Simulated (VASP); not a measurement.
A run of VASP 6.6.1:

File INCAR:

```
SYSTEM = RbH
PREC = Accurate
ENCUT = 520
EDIFF = 1E-7
ISMEAR = 0
SIGMA = 0.02
LREAL = .FALSE.
LASPH = .TRUE.
NELM = 80
ALGO = Fast
ISIF = 2
LWAVE = .FALSE.
LCHARG = .TRUE.
GGA = PS
LELF = .TRUE.
LVHAR = .TRUE.
NBANDS = 12
```

File KPOINTS:

```
Automatic mesh
0
G
  8 8 8
  0 0 0
```

Contents of POSCAR:

```
RbH
1.0
    0.0000000000      2.9616882257      2.9616882257
    2.9616882257      0.0000000000      2.9616882257
    2.9616882257      2.9616882257      0.0000000000
Rb H
1 1
Direct
    0.0000000000      0.0000000000      0.0000000000
    0.5000000000      0.5000000000      0.5000000000
```

Potentials or basis: VASP PAW PBE potentials, release 64 (Rb_sv, H).

The run is started by

```bash
$ cat potpaw_PBE.64/Rb_sv/POTCAR potpaw_PBE.64/H/POTCAR > POTCAR
$ mpirun -np 1 vasp_std > vasp.out
```

Hardware: 1 thread of Intel(R) Xeon(R) Platinum 8488C (Sapphire Rapids), with other jobs on the host.

Question: How long does it take, and how much memory?

Answer: Run time: 27 s on 1 thread of Intel(R) Xeon(R) Platinum 8488C (Sapphire Rapids), on a shared host, peak memory 0.17 GiB. Counts: scf iterations 18, k points 29.
